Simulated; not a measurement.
The system is NiSe (Sederholmite).

```
CELL_PARAMETERS angstrom
3.66130 0.00000 0.00000
-1.83065 3.17078 0.00000
0.00000 0.00000 5.35620
ATOMIC_POSITIONS crystal
Se 0.66667 0.33333 0.75000
Se 0.33333 0.66667 0.25000
Ni 0.00000 0.00000 0.50000
Ni 0.00000 0.00000 0.00000
```

Program: an electronic-structure code. Alike in all runs: task band structure; potentials or basis built-in PAW; cell as given; cutoff (eV) 420; smearing fermi-dirac 0.05 eV.

**Question.** Order these runs on this cell by their pressure, lowest first.
A. level PBEsol; spin collinear, ferromagnetic start; k mesh 8 × 8 × 5; points for each segment of the path 14; mesh quality not flagged
B. level HSEsol; spin collinear, ferromagnetic start; k mesh 4 × 4 × 3; points for each segment of the path 4; mesh quality coarse
C. level HSE03; spin collinear, ferromagnetic start; k mesh 4 × 4 × 3; points for each segment of the path 4; mesh quality coarse
D. level LDA; spin non-collinear, ferromagnetic start, SOC; k mesh 6 × 6 × 4; points for each segment of the path 14; mesh quality not flagged

**Answer.** D (-9.9 GPa), A (-6.3 GPa), B (5.8 GPa), C (10.9 GPa).

Caveats: some runs use coarse meshes; the PAW data sets come from PBE, with cores solved anew for the run's functional, which leaves a small shift of forces and pressure; the thresholds are loose for stress (some runs); the starting moments weren't kept (some runs); the magnetic or orbital state may not be the lowest (some runs).

Wall-clock times with 4 atoms in the input: PBEsol band structure, 13 s; LDA band structure with spin-orbit coupling, 72 s; HSE03 band structure, 5.2 min; HSEsol band structure, 5.8 min. They ran on 2 threads of AMD EPYC 9R14 (Zen 4) or Intel Xeon Platinum 8488C (Sapphire Rapids). This isn't a like-for-like benchmark. The hosts were shared with other jobs. The program was a development build.
